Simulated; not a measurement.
## K3NaSe2O8: what a change does to the field gradients

Base: a structure deposited in the COD, ions relaxed with PBE at fixed cell.

```yaml
crystal:
  lattice:
    - [5.08100, -2.93350, 0.00000]
    - [5.08100, 2.93350, 0.00000]
    - [0.00000, 0.00000, 15.02100]
  atoms:
    - { symbol: K, position: [0.69824, 0.64619, 0.41144] }
    - { symbol: K, position: [0.35381, 0.30176, 0.08856] }
    - { symbol: K, position: [0.30176, 0.35381, 0.58856] }
    - { symbol: K, position: [0.64619, 0.69824, 0.91144] }
    - { symbol: K, position: [0.05562, 0.94438, 0.25000] }
    - { symbol: K, position: [0.94438, 0.05562, 0.75000] }
    - { symbol: Na, position: [0.00000, 0.00000, 0.00000] }
    - { symbol: Na, position: [0.00000, 0.00000, 0.50000] }
    - { symbol: Se, position: [0.68082, 0.64390, 0.13606] }
    - { symbol: Se, position: [0.35610, 0.31918, 0.36394] }
    - { symbol: Se, position: [0.31918, 0.35610, 0.86394] }
    - { symbol: Se, position: [0.64390, 0.68082, 0.63606] }
    - { symbol: O, position: [0.62028, 0.72185, 0.24221] }
    - { symbol: O, position: [0.27815, 0.37972, 0.25779] }
    - { symbol: O, position: [0.37972, 0.27815, 0.75779] }
    - { symbol: O, position: [0.72185, 0.62028, 0.74221] }
    - { symbol: O, position: [0.39426, 0.77378, 0.08119] }
    - { symbol: O, position: [0.22622, 0.60574, 0.41881] }
    - { symbol: O, position: [0.60574, 0.22622, 0.91881] }
    - { symbol: O, position: [0.77378, 0.39426, 0.58119] }
    - { symbol: O, position: [0.84337, 0.31958, 0.11886] }
    - { symbol: O, position: [0.68042, 0.15663, 0.38114] }
    - { symbol: O, position: [0.15663, 0.68042, 0.88114] }
    - { symbol: O, position: [0.31958, 0.84337, 0.61886] }
    - { symbol: O, position: [0.85398, 0.77185, 0.09214] }
    - { symbol: O, position: [0.22815, 0.14602, 0.40786] }
    - { symbol: O, position: [0.14602, 0.22815, 0.90786] }
    - { symbol: O, position: [0.77185, 0.85398, 0.59214] }
```

Sites (sets of like atoms) are named by element and the number of their first atom in this list.

Computed with an electronic-structure code: DFT, PBE, plane waves and PAW, scalar-relativistic, 420 eV cutoff, Γ-centred 4×4×2 k-points, Fermi–Dirac smearing 0.02 eV.

**Question.** Variant: x stretched by 4 %, ions relaxed. What happens to the gradients (10²¹ V/m²)?

**Answer.** 

```
site           atoms  V_zz base  η base  V_zz variant  η variant
  K1      1, 2, 3, 4      -1.08    0.51         -1.36       0.27
  K5            5, 6       0.98    0.08          1.15       0.12
  Na            7, 8      -0.18    0.77          0.47       0.34
  Se   9, 10, 11, 12      -2.22    0.54         -2.20       0.46
 O13  13, 14, 15, 16      17.47    0.01         17.48       0.00
 O17  17, 18, 19, 20      16.54    0.03         16.64       0.03
 O21  21, 22, 23, 24      17.04    0.02         17.10       0.01
 O25  25, 26, 27, 28      16.69    0.01         16.94       0.01
```

The largest change of V_zz along a kept axis is on K1, from -1.08 to -1.36. The whole tensor moves most on O25, by 1.04 along its most changed direction. In per cent, |V_zz| changes by +17 to +25 on K, -1 on Se, 0 to +2 on O (all sites that start above 0.5). Where |V_zz| stays above 0.1 and the axes keep their order, η moves most on K1, from 0.51 to 0.27. On Na the largest principal value lies along another axis in the second run, so the two V_zz can't be compared directly.

Time and hardware: of two timed runs behind this (inputs of 28 atoms), the shorter took 52 s of wall time and the longer 59 s, on 4 threads of Intel Xeon 6975P-C (Granite Rapids). Launch command: `dft run input.yaml --threads 4 --pin off --max-ram 8192MiB --backend cpu --events-out ev --progress --plain --runs-dir out`. The hosts were shared, so the times are rough. The program was a development build.
